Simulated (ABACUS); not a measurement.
HgS:

```
CELL_PARAMETERS angstrom
0.00000 2.92585 2.92585
2.92585 0.00000 2.92585
2.92585 2.92585 0.00000
ATOMIC_POSITIONS crystal
Hg 0.00000 0.00000 0.00000
S 0.75000 0.75000 0.75000
```

Measurements of this composition are mostly on another form, of space group No. 152.

Base run:

* Program: ABACUS 3.10.1
* Functional: PBE
* Potentials or basis: PseudoDojo NC SR 0.5 PBE stringent
* Cutoff: 1211 eV
* Density cutoff: 4844 eV
* Basis: plane waves
* k mesh: 6 × 6 × 6
* Occupations: fermi-dirac, width 0.05 eV
* Spin: no spin polarisation

Its results: band gap on the k mesh none (metal or under the smearing width); pressure 4.2 GPa.

Question: The run is repeated on the same cell with these changes: functional from PBE to LDA-PW92; potentials or basis from PseudoDojo NC SR 0.5 PBE stringent to PseudoDojo NC SR 0.4.1 LDA standard; cutoff from 1211 eV to 816 eV; density cutoff from 4844 eV to 3265 eV. What comes out?

Answer: Band gap on the k mesh none (metal or under the smearing width); pressure -1.5 GPa.

Wall times with 2 atoms in the input: LDA-PW92 band structure, 4.7 s on 4 MPI ranks of Intel Xeon Platinum 8488C (Sapphire Rapids); PBE band structure, 5.4 s on 4 MPI ranks of Intel Xeon 6975P-C (Granite Rapids). This isn't a like-for-like benchmark. The hosts were shared with other jobs, which can slow a run.
